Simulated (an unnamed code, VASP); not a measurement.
## CsI in VASP and in the unnamed code

```
Cs I
1.0
     0.00000    3.90508    3.90508
     3.90508    0.00000    3.90508
     3.90508    3.90508    0.00000
Cs I
1 1
Direct
  0.00000 0.00000 0.00000
  0.50000 0.50000 0.50000
```

Alike in both runs: task relaxation of cell and atoms; functional PBE; dispersion D3(BJ); k mesh 6 × 6 × 6; occupations gaussian, width 0.02 eV; no spin polarisation.

|  | VASP | unnamed code |
| --- | --- | --- |
| version | VASP 6.6.1 | unnamed code |
| potentials or method | VASP PAW PBE potentials, release 64 (Cs_sv, I) | scalar-relativistic, plane waves, PAW |
| plane-wave cutoff (eV) | 600 | 420 |
| valence electrons in the cell | 16 | 26 |

|  | VASP | unnamed code | unnamed code less VASP |
| --- | --- | --- | --- |
| gap on the k mesh at the Fermi level, each at its own relaxed structure (eV) | 3.98 | 4.00 | +0.021 |
| relaxed volume (Å³/atom) | 57.27 | 56.97 | -0.299 |
| relaxed cell length with the largest relative difference (Å) | 5.451 | 5.442 | -0.0095 |
| energy change over the relaxation (meV/atom) | -3 | -3 | -0.3 |

The two sets of potentials don't hold the same shells in valence.

Caveats: spin-orbit coupling is left out, which moves the levels of the heavy elements. A k mesh can miss the band edges. As with any semilocal functional, this PBE gap is likely too small.

Run times:

|  | VASP | unnamed code |
| --- | --- | --- |
| wall time | not given | 10 s |
| run on | 1 core | 1 thread |
| processor | AMD EPYC 7R43 (Zen 3) | Arm Neoverse V1 |
| launch command | `mpirun -np 1 vasp_std > vasp.out` | `dft run input.yaml --threads 1 --pin off --max-ram 2048MiB --backend cpu --events-out ev --progress --plain --runs-dir out` |

Each run was timed once on a shared host, so it is rough. The unnamed code's time covers its whole relaxation, of 4 steps. The unnamed code was a development build.
